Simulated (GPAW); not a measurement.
A run of GPAW 26.7.0 is set up as follows.

run.py

```python
from ase.calculators.mixing import SumCalculator
from ase.filters import FrechetCellFilter
from ase.io import read, write
from ase.optimize import LBFGS
from dftd3.ase import DFTD3
from gpaw import GPAW, PW, setup_paths

setup_paths.insert(0, '.')

atoms = read('Ge.xyz')

calc = GPAW(mode=PW(600),
            xc='BLYP',
            kpts={'size': (8, 8, 8), 'gamma': True},
            occupations={'name': 'fermi-dirac', 'width': 0.05},
            nbands=11,
            convergence={'density': 1e-05, 'forces': 0.0001},
            eigensolver='davidson',
            maxiter=150,
            txt='gpaw.txt')
atoms.calc = SumCalculator([calc, DFTD3(method='blyp', damping='d3bj')])
opt = LBFGS(FrechetCellFilter(atoms), trajectory='relax.traj', logfile='-')
done = opt.run(fmax=0.01, steps=60)
calc.write('gs.gpw')
write('result.traj', atoms)
print('Converged:', done)
print('Cell:', atoms.cell.cellpar().round(4))
print('Volume:', round(atoms.get_volume(), 4))
print(atoms.get_scaled_positions().round(5))
```

Contents of Ge.xyz:

```xyz
2
Lattice="0.0000000000 2.8289100000 2.8289100000 2.8289100000 0.0000000000 2.8289100000 2.8289100000 2.8289100000 0.0000000000" Properties=species:S:1:pos:R:3 pbc="T T T"
Ge     4.2433650000      4.2433650000      4.2433650000
Ge     2.8289100000      2.8289100000      2.8289100000
```

Potentials or basis: PAW data sets generated in the run's folder for this functional, pw.

The run is started by

```sh
$ gpaw-setup -f BLYP Ge
$ OMP_NUM_THREADS=1 python run.py
```

Estimate the relaxed volume.

23.53 Å³/atom.

What does it give for the band gap on the k mesh?

None (metal or under the smearing width).

Predict the dispersion energy per atom.

-0.657 eV.

Step by step:
| step | energy change (eV) | largest force (eV/Å) | pressure (GPa) | volume (Å³) |
| --- | --- | --- | --- | --- |
| 1 | 0.0000 | 0.0000 | 2.47 | 45.28 |
| 2 | -0.0047 | 0.0000 | 1.95 | 45.62 |
| 3 | -0.0132 | 0.0000 | 0.13 | 46.96 |
| 4 | -0.0133 | 0.0000 | 0.01 | 47.05 |

Caveat: the real-space grid changes only in steps as the cell moves; pairwise dispersion overbinds metals, which lowers pressure and volume; this crystal is a semiconductor, whose small gap the functional closes, so the metal is an error of the method.

The cell as given is a measured one (22.64 Å³/atom); BLYP+D3(BJ) puts the equilibrium volume +3.9 % from it, thermal expansion not counted.

Cost: the BLYP+D3(BJ) cell relaxation behind this (2 atoms in its input) took 35 s of wall time on one thread of Arm Neoverse V1. The host was shared with other jobs.
